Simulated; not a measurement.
Crystal: Ta2O5.

```
Ta O
1.0
     3.67700    0.00000    0.00000
     0.00000    3.89700    0.00000
     0.00000    0.00000    6.21700
Ta O
2 5
Direct
  0.00000 0.00000 0.00000
  0.50000 0.00000 0.50000
  0.00000 0.50000 0.00000
  0.50000 0.00000 0.00000
  0.50000 0.50000 0.50000
  0.00000 0.00000 0.68100
  0.00000 0.00000 0.31900
```

- Program: an electronic-structure code
- Task: relaxation of cell and atoms
- Functional: revPBE
- Dispersion: D4
- Potentials or basis: built-in PAW
- Cutoff: 420 eV (not typed: the program's choice for these potentials)
- k mesh: 7 × 7 × 5
- Occupations: fermi-dirac, width 0.05 eV
- Spin: no spin polarisation

At the start: volume 12.73 Å³/atom.

**Question.** Where does the relaxation end?

**Answer.** It ends after 9 steps and the volume is 13.23 Å³/atom (+3.9 %); space group Pmmm (No. 47, to 0.05 Å).

The path:
```tsv
step	energy change (eV)	largest force (eV/Å)	volume (Å³)
1	0.0000	0.7934	89.09
2	-0.1568	0.5672	92.43
3	-0.1678	0.0019	92.33
4	-0.1689	0.0013	92.33
5	-0.1688	0.0004	92.36
6	-0.1881	0.0007	92.36
7	-0.1879	0.0032	92.55
8	-0.1878	0.0004	92.58
9	-0.1887	0.0003	92.58
```

Final structure:
```
Ta O
1.0
     3.68384    0.00000    0.00000
     0.00000    3.87276    0.00000
     0.00000    0.00000    6.48940
Ta O
2 5
Cartesian
  0.0000 0.0000 0.0000
  1.8419 0.0000 3.2447
  0.0000 1.9364 0.0000
  1.8419 0.0000 0.0000
  1.8419 1.9364 3.2447
  0.0000 0.0000 4.4113
  0.0000 0.0000 2.0781
```

Caveat: the plane-wave basis is chosen anew once the cell has moved, so the energies of steps on either side of that aren't comparable; the pressure holds a Pulay correction of +0.6 GPa for the finite cutoff; the PAW data sets come from PBE, with cores solved anew for the run's functional, which leaves a small shift of forces and pressure.

The revPBE+D4 cell relaxation behind this (7 atoms in its input) took 28 s of wall time on 4 threads of Arm Neoverse V1, with a peak memory of 0.48 GiB. The command was `dft run input.yaml --threads 4 --pin off --max-ram 11264MiB --backend cpu --events-out ev --progress --plain --runs-dir out`. The host was shared with other jobs. The program was a development build.
